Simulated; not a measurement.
# RbLuS2: reading a single point

```yaml
crystal:
  lattice:
    - [2.00049, 3.46496, 0.00000]
    - [-2.00049, 3.46496, 0.00000]
    - [0.00000, -2.30997, 7.63173]
  atoms:
    - { symbol: Lu, position: [0.50000, 0.50000, 0.50000] }
    - { symbol: S, position: [0.23030, 0.23030, 0.69090] }
    - { symbol: S, position: [0.76970, 0.76970, 0.30910] }
    - { symbol: Rb, position: [0.00000, 0.00000, 0.00000] }
```

Level: PBE, no spin polarisation; 420 eV; 8×8×8 Γ-centred mesh; cold occupations (width 0.1493 eV); the program, fixed geometry.

- Contacts: Lu–S at 2.73 Å: least valence density 0.30 e/Å³ and ELF 0.21 there. Rb–S at 3.30 Å: least valence density 0.09 e/Å³ and ELF 0.06 there, a closed-shell (ionic or weak) contact. Both are smooth PAW fields, read partly inside the augmentation spheres.
- Charges: Bader charges in e: Rb +0.78, Lu +1.93, S -1.36. In the mean Lu gives up most and S takes most.
- Electronic structure: The gap is 2.32 eV, indirect (the least direct gap found is 3.09 eV). A semilocal functional usually gives too small a gap.
- Forces: The largest is on S2 (and as large on other atoms): 0.10 eV/Å, components (0.00, 0.00, -0.10). It makes 58° with the line to a nearest neighbour, Lu1 at 2.73 Å.

Origin: a database entry at a rescaled volume.

Timing: the run behind this (4 atoms in its input) took 51 s of wall time on one thread (processor not recorded). The program was a development build.
